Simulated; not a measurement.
## Stress against strain in BaAu2

```yaml
crystal:
  lattice:
    - [4.80400, 0.00000, 0.00000]
    - [-2.40200, 4.16039, 0.00000]
    - [0.00000, 0.00000, 4.11900]
  atoms:
    - { symbol: Ba, position: [0.00000, 0.00000, 0.00000] }
    - { symbol: Au, position: [0.33333, 0.66667, 0.50000] }
    - { symbol: Au, position: [0.66667, 0.33333, 0.50000] }
```

Atoms are numbered in the order listed.

The cell is COD entry 1510358, as deposited and not checked against the literature; nothing was relaxed.

Spin–orbit coupling is left out, though it moves levels of the heavy atoms by tenths of an eV or more.

Theory: DFT, PBEsol, all-electron LAPW, scalar-relativistic.

Settings: a Γ-centred 9×9×9 k mesh, Fermi–Dirac smearing of 0.03 eV, basis error target 1 meV/atom, no spin polarisation.

The strain is applied along the Cartesian axes of the cell as listed (the other components stay zero). Fractional coordinates are held (clamped ions).

σ is the change of stress from the unstrained cell, whose pressure is -0.68 GPa (positive in compression); in σ tension is positive, so slopes are stress–strain coefficients at that pressure. In a metal the k mesh adds noise.

Only quantities that a quadratic follows smoothly over the whole series are listed; rougher ones are left out.

```csv
εzz,σzz (GPa),σxx (GPa)
-0.0200,-0.87,-0.77
0.0000,0.00,0.00
0.0100,0.47,0.32
0.0200,0.96,0.61
```

(1) Fit the series and read off the stiffness at zero strain.

(2) One run, at εzz = -0.0100, is withheld. Predict its row.

Results:

(1) Least-squares fits y = p0 + p1 x + p2 x² to the rows give σzz (GPa): p1 = 45.8, p2 = 110; σxx (GPa): p1 = 34.5, p2 = -200. So C33 = 46 GPa and C13 = 34 GPa, for these axes.

(2) The fits give -0.45, -0.37; the run gave -0.44, -0.37.

Time and hardware: 5 timed runs behind this (inputs of 3 atoms) took 63 s to 3.5 min of wall time each (median 66 s), on one thread of Arm Neoverse V1 or Intel Xeon Platinum 8488C (Sapphire Rapids). Launch command: `dft run input.yaml --threads 1 --pin off --max-ram 4096MiB --backend cpu --events-out ev --progress --plain --runs-dir out`. The hosts were shared, and the program was a development build.
